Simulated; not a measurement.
A surface is cut from this relaxed crystal of Al2Ru:

Space group Fddd:1 (No. 70). a = 4.738 Å, b = 8.053 Å, c = 8.835 Å, α = 90.00°, β = 90.00°, γ = 90.00°
```json
{"atom": "Al", "site": "16f", "symmetry": ".2.", "x": "0.7500", "y": "0.5790", "z": "0.2500"}
{"atom": "Ru", "site": "8b", "symmetry": "222", "x": "0.7500", "y": "0.2500", "z": "0.2500"}
```

Miller indices refer to the conventional cell of Fddd (No. 70), a = 4.738 Å, b = 8.053 Å, c = 8.835 Å, α = 90.00°, β = 90.00°, γ = 90.00°. The bulk's gap is 0.08 eV.

The (011) slab of 12 planes, 11.0 Å thick with 15 Å of vacuum as cut; outer planes Al (top) and Al (bottom).

These are results of DFT PBE, scalar-relativistic, plane waves, PAW, not measurements. Plane waves to 420 eV, a k mesh through Γ of 7×6×1 on the computed 24-atom cell and Gaussian smearing (0.05 eV); no spin polarisation. The cell repeats along c with a dipole correction in the vacuum.

Results for the relaxed slab:

```yaml
Surface_energy_mean_of_both_faces: 2.38 J/m²
Gap_of_the_slab_on_the_mesh: none (metal or semimetal)
Work_function: 4.35 eV
```

Relaxation lowers the energy by 0.088 J/m² a face; the largest move is 0.224 Å.

| plane (bottom to top) | atoms | spacing to next, bulk (Å) | relaxed (Å) | change (%) |
| --- | --- | --- | --- | --- |
| 1 | Al2 | 1.018 | 0.952 | -6.5 |
| 2 | Ru2 | 1.018 | 0.951 | -6.5 |
| 3 | Al2 | 0.940 | 0.940 | -0.1 |
| 4 | Al2 | 1.018 | 1.041 | +2.3 |
| 5 | Ru2 | 1.018 | 1.003 | -1.4 |
| 6 | Al2 | 0.940 | 0.954 | +1.5 |
| 7 | Al2 | 1.018 | 1.003 | -1.4 |
| 8 | Ru2 | 1.018 | 1.041 | +2.3 |
| 9 | Al2 | 0.940 | 0.940 | -0.1 |
| 10 | Al2 | 1.018 | 0.951 | -6.5 |
| 11 | Ru2 | 1.018 | 0.952 | -6.5 |
| 12 | Al2 |  |  |  |

Gaps are read on the k points sampled, so a band crossing between them can be missed.

Wall-clock times, where recorded: PBE cell relaxation (6 atoms), 22 s on 4 threads of Arm Neoverse V2; PBE single point (24 atoms), 2.8 min on 2 threads of Intel Xeon at 2.5 GHz (Skylake/Cascade Lake); PBE relaxation (24 atoms), 15 min on 2 threads of Intel Xeon at 2.5 GHz (Skylake/Cascade Lake). The times give a sense of scale, and aren't a controlled comparison. The hosts were shared, so the times are rough. The program was a development build.
